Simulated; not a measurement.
**How far is PAW off for YbPb?**

```
Yb Pb
1.0
     3.57151    0.00000    0.00000
     0.00000    3.57151    0.00000
     0.00000    0.00000    4.41318
Yb Pb
1 1
Direct
  0.50000 0.50000 0.50000
  0.00000 0.00000 0.00000
```

Atoms are numbered in the order listed.

The conventional cell has a = 3.572 Å, b = 3.572 Å, c = 4.413 Å, α = 90.00°, β = 90.00°, γ = 90.00°. Yb (atom 1) is surrounded by 8 Pb at 3.35 Å and 4 Yb at 3.57 Å. Pb (atom 2) is surrounded by 8 Yb at 3.35 Å and 4 Pb at 3.57 Å.

The cell is COD entry 1537924, as deposited and not checked against the literature; nothing was relaxed. The listed cell was then made from it by scaling, straining or moving an atom.

Where the f shell is localised, expect the real compound to differ from this run without U.

Spin–orbit coupling is left out, though it moves levels of the heavy atoms by tenths of an eV or more.

Levels of theory: DFT, PBE, PAW with the program's default frozen-core files, scalar-relativistic; DFT, PBE, all-electron LAPW, scalar-relativistic.

For PAW: a Γ-centred 9×9×8 k mesh, Fermi–Dirac smearing of 0.05 eV, cutoff 420 eV, no spin polarisation. LAPW targets a basis error of 0.25 meV/atom. The runs share mesh, smearing and spin set-up. Plane-wave (PAW) pressures include the program's estimate of the Pulay term.

Stress and pressure are positive in compression.

The change that made this cell: volume scaled by 0.98.

```csv
quantity,PAW,LAPW
pressure (GPa),1.77,1.78
stress xx (GPa),1.81,1.82
stress zz (GPa),1.69,1.70
```

PAW's pressure differs from the LAPW value by about 0.01 GPa or less.

Of two timed runs behind this (inputs of 2 atoms), the shorter took 6.3 s of wall time and the longer 52 s, on one thread (processor not recorded). The program was a development build.
